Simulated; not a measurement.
# Two runs on SnSb

The cell is COD entry 9008724, as deposited and not checked against the literature; nothing was relaxed.

First run: DFT, PBE, all-electron LAPW, scalar-relativistic.

Command: `dft run input.yaml --threads 1 --pin off --max-ram 2048MiB --backend cpu --events-out ev --progress --plain --runs-dir out` The run took 12 s on 1 thread of Arm Neoverse V2, on a shared host, peak memory 0.33 GiB.

```yaml
crystal:
  lattice:
    - [0.0, 3.065, 3.065]
    - [3.065, 0.0, 3.065]
    - [3.065, 3.065, 0.0]
  atoms:
    - { symbol: Sn, position: [0.0, 0.0, 0.0] }
    - { symbol: Sb, position: [0.5, 0.5, 0.5] }
kpoints:
  mp_grid: { grid: [9, 9, 9] }
scf:
  occupations: { method: fermi_dirac, width: 0.03 }
hamiltonian:
  xc: pbe
  pseudopotentials:
    kind: all_electron
    lapw: { basis_error: 0.001 }
    nuclear_model: point
output:
  forces: true
  stress: true
  eigenvalues: true
```

Result: converged; pressure 1.64 GPa; 9 SCF iterations.

Spin–orbit coupling is left out, though it moves levels of the heavy atoms by tenths of an eV or more.

The input is then changed:

```diff
@@ -17,4 +17,5 @@
     lapw: { basis_error: 0.001 }
     nuclear_model: point
+  dispersion: d4
 output:
   forces: true
```

(1) Predict the outcome of the changed run.

Answers

(1) It converged; pressure -0.86 GPa; 9 SCF iterations.
